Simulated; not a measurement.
## Two states of KFeS2O8

```yaml
crystal:
  lattice:
    - [4.04570, 2.55735, 0.00000]
    - [4.04570, -2.55735, 0.00000]
    - [0.66783, 0.00000, -7.78987]
  atoms:
    - { symbol: Fe, position: [0.00000, 0.00000, 0.00000] }
    - { symbol: K, position: [0.00000, 0.00000, 0.50000] }
    - { symbol: S, position: [0.37010, 0.37010, 0.79800] }
    - { symbol: S, position: [0.62990, 0.62990, 0.20200] }
    - { symbol: O, position: [0.23710, 0.23710, 0.93740] }
    - { symbol: O, position: [0.76290, 0.76290, 0.06260] }
    - { symbol: O, position: [0.31280, 0.31280, 0.62980] }
    - { symbol: O, position: [0.68720, 0.68720, 0.37020] }
    - { symbol: O, position: [0.70660, 0.24160, 0.81930] }
    - { symbol: O, position: [0.75840, 0.29340, 0.18070] }
    - { symbol: O, position: [0.29340, 0.75840, 0.18070] }
    - { symbol: O, position: [0.24160, 0.70660, 0.81930] }
```

The numbers come from plane-wave PAW DFT: PBE, with U_eff = 5.76 eV on Fe d (all-electron-ortho-atomic projectors), 420 eV, 4×4×3 (shifted by 0.5, 0.5, 0 steps) k points, fermi-dirac occupations (width 0.1 eV). Nothing was relaxed.

State A: Fe1 up (collinear spin). State B: no moments (no spin polarisation).

Problem. Which state is lower, and how do they differ?

Solution. State A is lower by 207.3 meV an atom at zero smearing; in free energy at this smearing B lies +199.8 meV an atom from A.

| state | free energy (meV/atom) | largest moment in a small sphere (μB) | net moment (μB/cell) | gap on mesh (eV) | pressure (GPa) | largest force (eV/Å) |
| --- | --- | --- | --- | --- | --- | --- |
| A | 0.0 | 3.99 | 5.00 | 2.50 | 11.2 | 1.84 |
| B | 199.8 | 0.00 | 0.00 | metal | 7.5 | 2.03 |

Origin: a database entry at a rescaled volume. Caveats: an odd or shifted mesh can miss the band edges, so this level's true gap may be smaller; atoms or cell far from equilibrium; gaps of Fe, Co and Ni magnets come out low on these datasets; odd electron count without spin polarisation, so a magnetic state may lie lower; forces this large suggest misplaced atoms in the database entry; the k mesh is coarse if the cell is a metal.

Cost: of two timed runs behind this (inputs of 12 atoms), the shorter needed 94 s of wall time and the longer 2.2 min, on 2 threads (processor not recorded). The program was a development build.
